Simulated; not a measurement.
Relativistic treatment of AgI

```
CELL_PARAMETERS angstrom
0.00000 3.03350 3.03350
3.03350 0.00000 3.03350
3.03350 3.03350 0.00000
ATOMIC_POSITIONS crystal
Ag 0.00000 0.00000 0.00000
I 0.50000 0.50000 0.50000
```

Atoms are numbered in the order listed.

The conventional cell has a = 6.067 Å, b = 6.067 Å, c = 6.067 Å, α = 90.00°, β = 90.00°, γ = 90.00°. Around Ag (atom 1) lie 6 I at 3.03 Å. I (atom 2) has 6 Ag at 3.03 Å as nearest neighbours.

The cell is COD entry 1509386, as deposited and not checked against the literature; nothing was relaxed.

One fixed cell is solved with PBE by PAW with the default files under different relativistic treatments. Pressure is positive in compression.

Settings: a Γ-centred 8×8×8 k mesh, Fermi–Dirac smearing of 0.02 eV, cutoff 420 eV, no spin polarisation.

Gaps under 0.4 eV may close at points that the mesh misses.

```csv
setting,P (GPa),gap over the k mesh and a high-symmetry path (eV),"lowest level at Γ above −25 eV, from the valence-band top or, without a gap, the Fermi level (eV)"
scalar-relativistic,1.75,?,-13.09
with spin–orbit coupling,1.80,0.36,?
```

Task: Fill in "gap over the k mesh and a high-symmetry path (eV)" for the row "scalar-relativistic".

Result: 0.60.

Task: Give the missing entry: row "with spin–orbit coupling", column "lowest level at Γ above −25 eV, from the valence-band top or, without a gap, the Fermi level (eV)".

Result: -13.32.

Run times: of two timed runs behind this (inputs of 2 atoms), the shorter took 12 s of wall time and the longer 19 s, on one thread of Intel Xeon Platinum 8488C (Sapphire Rapids), where recorded. Launch command of the longer: `dft run input.yaml --threads 1 --pin off --max-ram 2048MiB --backend cpu --events-out ev --progress --plain --runs-dir out`. Some hosts were shared with other jobs. The program was a development build.
